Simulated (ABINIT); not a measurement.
# BP (F-43m) in ABINIT: further runs, part 2 of 2

ABINIT 10.8.3 (patched build). Earlier steps stand in the parts before.

## Step 3: Single point, PBE, 11.68 Å³/atom (shear strain of 0 %)

run.abi

```
# Pseudopotentials
pp_dirpath "./"
pseudos "P.GGA_PBE-JTH.xml, B.GGA_PBE-JTH.xml"

# Structure
acell 6.0638487579 6.0638487579 6.0638487579
rprim
     0.0000000000     0.7071067812     0.7071067812
     0.7071067812     0.0000000000     0.7071067812
     0.7071067812     0.7071067812     0.0000000000
ntypat 2
znucl 15 5
natom 2
typat 1 2
xcart
     6.4316828652     6.4316828652     6.4316828652
     0.0000000000     0.0000000000     0.0000000000

# Plane-wave basis
ecut 544.227725 eV
pawecutdg 40.0
pawxcdev 0

# k points
kptopt 1
ngkpt 10 10 10
nshiftk 1
shiftk 0.0 0.0 0.0

# Exchange and correlation
ixc 11

# Bands and occupations
nband 8
occopt 3
tsmear 0.05 eV

# SCF cycle
nstep 100
tolvrs 1.0e-9

# Output
iomode 3
prtwf 0
prtden 0
prteig 0
prtebands 0
enunit 1
```

Potentials or basis: JTH PAW PBE v2.0.

The run is started by

```sh
$ abinit run.abi > log 2>&1
```

run.abo:

```text
.Version 10.8.3 of ABINIT
 Symmetries : space group F-4 3 m (#216); Bravais cF (face-center cubic)
================================================================================
 Values of the parameters that define the memory need of the present run
     intxc =       0    ionmov =       0      iscf =      17    lmnmax =       8
     lnmax =       4     mgfft =      27  mpssoang =       2    mqgrid =    3001
     natom =       2  nloc_mem =       2    nspden =       1   nspinor =       1
    nsppol =       1      nsym =      24    n1xccc =       1    ntypat =       2
    occopt =       3   xclevel =       2
       mpw =         685          nfft =       19683          nkpt =          47
 PAW method is used; the additional fine FFT grid is defined by:
   mgfftf=        36    nfftf =     46656
================================================================================
================================================================================

--------------------------------------------------------------------------------
------------- Echo of variables that govern the present computation ------------
--------------------------------------------------------------------------------
 -outvars: echo values of preprocessed input variables --------
            acell      6.0638487579E+00  6.0638487579E+00  6.0638487579E+00 Bohr
              amu      3.09737620E+01  1.08110000E+01
             ecut      2.00000000E+01 Hartree
           enunit           1
              ixc          11
         kptrlatt       10    0    0      0   10    0      0    0   10
          kptrlen      6.06384876E+01
            natom           2
            nband           8
            ngfft          27      27      27
          ngfftdg          36      36      36
             nkpt          47
            nstep         100
             nsym          24
           ntypat           2
           occopt           3
        pawecutdg      4.00000000E+01 Hartree
         pawxcdev           0
           prtden           0
        prtebands           0
           prteig           0
            prtwf           0
            rprim      0.0000000000E+00  7.0710678120E-01  7.0710678120E-01
                       7.0710678120E-01  0.0000000000E+00  7.0710678120E-01
                       7.0710678120E-01  7.0710678120E-01  0.0000000000E+00
          spgroup         216
           tolvrs      1.00000000E-09
           tsmear      1.83746611E-03 Hartree
            typat      1  2
[... 150 lines left out ...]
 frms,max,avg= 8.6954799E-28 1.3623199E-27   0.000E+00  0.000E+00  0.000E+00 e/A
 length scales=  6.063848757900  6.063848757900  6.063848757900 bohr
              =  3.208850570866  3.208850570866  3.208850570866 angstroms
 Fermi (or HOMO) energy (eV) =   9.05453   Average Vxc (eV)= -10.92235
 Eigenvalues (   eV  ) for nkpt=  47  k points:
 kpt#   1, nband=  8, wtk=  0.00100, kpt=  0.0000  0.0000  0.0000 (reduced coord)
  -7.01524    8.45236    8.45236    8.45236   11.85251   11.85251   11.85251   15.81699
 prteigrs : prtvol=0 or 1, do not print more k-points.

--- !EnergyTerms
iteration_state     : {dtset: 1, }
comment             : Components of total free energy in Hartree
kinetic             :  4.37099910440724E+00
hartree             :  6.29757835714584E-01
xc                  : -3.43296556725556E+00
Ewald energy        : -1.04916197705548E+01
psp_core            :  2.35406729000308E-01
local_psp           : -2.93753724947925E+00
PAW spherical_terms :  2.06682541872717E+00
internal            : -9.55913349944035E+00
'-kT*entropy'       : -1.82122184479103E-09
total_energy        : -9.55913350126157E+00
total_energy_eV     : -2.60117273879725E+02
...

--- !EnergyTermsDC
iteration_state     : {dtset: 1, }
comment             : '"Double-counting" decomposition of free energy'
band_energy         :  5.74515751549198E-01
Ewald energy        : -1.04916197705548E+01
psp_core            :  2.35406729000308E-01
xc_dc               : -1.77561230248385E-01
PAW spherical_terms :  3.00127542550833E-01
internal            : -9.55913097770288E+00
'-kT*entropy'       : -1.82122184479103E-09
total_energy_dc     : -9.55913097952411E+00
total_energy_dc_eV  : -2.60117205259753E+02
...

--- !EnergyTermsWithPAWCore
iteration_state     : {dtset: 1, }
comment             : 'Components of total free energy, including PAW core contributions'
Total energy        : -3.66979475582570E+02
Total energy DC     : -3.66979473060832E+02
Total energy (eV)   : -9.98602025442486E+03
Total energy DC (eV): -9.98602018580488E+03
...

 Cartesian components of stress tensor (hartree/bohr^3)
  sigma(1 1)= -3.41115645E-05  sigma(3 2)=  0.00000000E+00
  sigma(2 2)= -3.41115645E-05  sigma(3 1)=  0.00000000E+00
  sigma(3 3)= -3.41115645E-05  sigma(2 1)=  0.00000000E+00

-Cartesian components of stress tensor (GPa)         [Pressure=  1.0036E+00 GPa]
- sigma(1 1)= -1.00359688E+00  sigma(3 2)=  0.00000000E+00
- sigma(2 2)= -1.00359688E+00  sigma(3 1)=  0.00000000E+00
- sigma(3 3)= -1.00359688E+00  sigma(2 1)=  0.00000000E+00

== END DATASET(S) ==============================================================
================================================================================

 -outvars: echo values of variables after computation  --------
            acell      6.0638487579E+00  6.0638487579E+00  6.0638487579E+00 Bohr
           etotal     -9.5591309795E+00
            fcart     -8.8309679388E-30 -8.8309679388E-30  2.6492903816E-29
                       8.8309679388E-30  8.8309679388E-30 -2.6492903816E-29
            rprim      0.0000000000E+00  7.0710678120E-01  7.0710678120E-01
                       7.0710678120E-01  0.0000000000E+00  7.0710678120E-01
                       7.0710678120E-01  7.0710678120E-01  0.0000000000E+00
           strten     -3.4111564467E-05 -3.4111564467E-05 -3.4111564467E-05
                       0.0000000000E+00  0.0000000000E+00  0.0000000000E+00
           xangst      3.4034999977E+00  3.4034999977E+00  3.4034999977E+00
                      -6.5316318728E-11 -6.5316759569E-11 -6.5316318728E-11
             xred      7.4999999999E-01  7.4999999999E-01  7.4999999999E-01
                      -1.4393292114E-11 -1.4393097825E-11 -1.4393292114E-11
 Calculation completed.
```

Results:

```
Free energy                                           : -260.1172 eV
Pressure                                              : 1.0 GPa
Band gap on the k mesh                                : 1.24 eV, indirect (least direct gap 3.40 eV)
Valence electrons inside the program's atomic spheres : P 1.64; B 1.84
```

## Step 4: Single point, PBE, 11.68 Å³/atom (shear strain of -4 %)

Edit run.abi of step 3 so:

```diff
@@ -5,6 +5,6 @@
 # Structure
-acell 6.0638487579 6.0638487579 6.0638487579
+acell 6.0644551124 6.0644551124 5.9425717827
 rprim
-     0.0000000000     0.7071067812     0.7071067812
-     0.7071067812     0.0000000000     0.7071067812
+    -0.0141407216     0.7070360811     0.7070360811
+     0.7070360811    -0.0141407216     0.7070360811
      0.7071067812     0.7071067812     0.0000000000
@@ -15,4 +15,7 @@
 xcart
-     6.4316828652     6.4316828652     6.4316828652
+     6.3030492079     6.3030492079     6.4316828652
      0.0000000000     0.0000000000     0.0000000000
+chkprim 0
+chksymtnons 0
+tolsym 1.0e-6
```

The run is started by

```sh
$ abinit run.abi > log 2>&1
```

The run converged. Its results:

* Free energy: -260.0928 eV
* Pressure: 1.4 GPa
* Largest force: 0.300 eV/Å
* Band gap on the k mesh: 1.04 eV, indirect (least direct gap 2.94 eV)
* Valence electrons inside the program's atomic spheres: P 1.62; B 1.87
